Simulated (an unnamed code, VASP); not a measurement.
# BeC2: VASP beside the unnamed code

```
CELL_PARAMETERS angstrom
2.47088 0.00000 0.00000
-1.23544 2.13984 0.00000
0.00000 0.00000 3.69837
ATOMIC_POSITIONS crystal
Be 0.00000 0.00000 0.50000
C 0.66667 0.33333 0.92751
C 0.33333 0.66667 0.07249
```

Alike in both runs: functional PBE; k mesh 21 × 21 × 12; occupations gaussian, width 0.1 eV; no spin polarisation.

The unnamed code relaxed the structure, and its values are those at the end. VASP's run is a single point on that final structure, the one shown.

|  | VASP | unnamed code |
| --- | --- | --- |
| version | VASP 6.6.1 | unnamed code |
| potentials or method | VASP PAW PBE potentials, release 64 (Be, C) | scalar-relativistic, plane waves, PAW |
| plane-wave cutoff (eV) | 520 | 420 |
| valence electrons in the cell | 10 | 10 |

|  | VASP | unnamed code | unnamed code less VASP |
| --- | --- | --- | --- |
| gap on the k mesh at the Fermi level (eV) | none | none | - |
| pressure (GPa) | 0.5 | 0.0 | -0.49 |
| rms of the force components (eV/Å) | 0.008 | 0.000 | -0.0078 |

A gap of «none» marks a metal or a gap that the smearing closes. With one functional, cell and mesh, what is left measures potentials, basis and numerics.
